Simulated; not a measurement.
# How far is PAW off for CaSnO3?

```yaml
crystal:
  lattice:
    - [3.94500, 0.00000, 0.00000]
    - [0.00000, 3.94500, 0.00000]
    - [0.00000, 0.00000, 3.94500]
  atoms:
    - { symbol: Ca, position: [0.00000, 0.00000, 0.00000] }
    - { symbol: Sn, position: [0.50000, 0.50000, 0.50000] }
    - { symbol: O, position: [0.50000, 0.50000, 0.00000] }
    - { symbol: O, position: [0.00000, 0.50000, 0.50000] }
    - { symbol: O, position: [0.50000, 0.00000, 0.50000] }
```

Atom numbers follow the list: Ca1, Sn2, O3, O4, O5.

The conventional cell has a = 3.945 Å, b = 3.945 Å, c = 3.945 Å, α = 90.00°, β = 90.00°, γ = 90.00°. Ca (atom 1) has 12 O at 2.79 Å as nearest neighbours. Sn (atom 2) has 6 O at 1.97 Å as nearest neighbours. O (atom 3) is surrounded by 2 Sn at 1.97 Å.

The geometry is COD entry 1541644, unchecked; take it as a test cell. It is an old determination, and later ones may differ.

Spin–orbit coupling is left out, though it moves levels of the heavy atoms by tenths of an eV or more.

Methods: DFT, PBE, PAW with the program's default frozen-core files, scalar-relativistic; DFT, PBE, all-electron PAW with datasets made for the crystal, scalar-relativistic; DFT, PBE, all-electron LAPW, scalar-relativistic.

For PAW: a Γ-centred 6×6×6 k mesh, Fermi–Dirac smearing of 0.01 eV, cutoff 420 eV, no spin polarisation. The crystal-made all-electron datasets (AE datasets) take a cutoff of 480 eV at this cell. LAPW targets a basis error of 1 meV/atom. The runs share mesh, smearing and spin set-up. Plane-wave (PAW) pressures include the program's estimate of the Pulay term.

Stress and pressure are positive in compression.

No spin–orbit coupling: at heavy atoms the gradients can be off by tens of per cent for that reason.

Levels count from the top of the valence band.

| quantity | PAW | AE datasets | LAPW |
| --- | --- | --- | --- |
| pressure (GPa) | ? | 15.94 | 15.94 |
| band gap (eV) | 2.589 | 2.590 | 2.590 |
| highest filled level at R (eV) | 0.000 | 0.000 | 0.000 |
| lowest empty level at R (eV) | 5.158 | 5.157 | 5.157 |
| highest filled level at Γ (eV) | -1.055 | -1.056 | -1.056 |
| lowest empty level at Γ (eV) | 2.589 | 2.590 | 2.590 |
| field gradient Vzz at O3 (10²¹ V/m²) | ? | ? | – |

Task: What belongs in the row "field gradient Vzz at O3 (10²¹ V/m²)", column "PAW"?

Result: 6.85.

Task: Fill in "AE datasets" for the row "field gradient Vzz at O3 (10²¹ V/m²)".

Result: 6.77.

Task: What belongs in the row "pressure (GPa)", column "PAW"?

Result: 16.07.

Time and hardware: 3 timed runs behind this (inputs of 5 atoms) took 17 to 36 s of wall time each, on 2 threads (processor not recorded). The program was a development build.
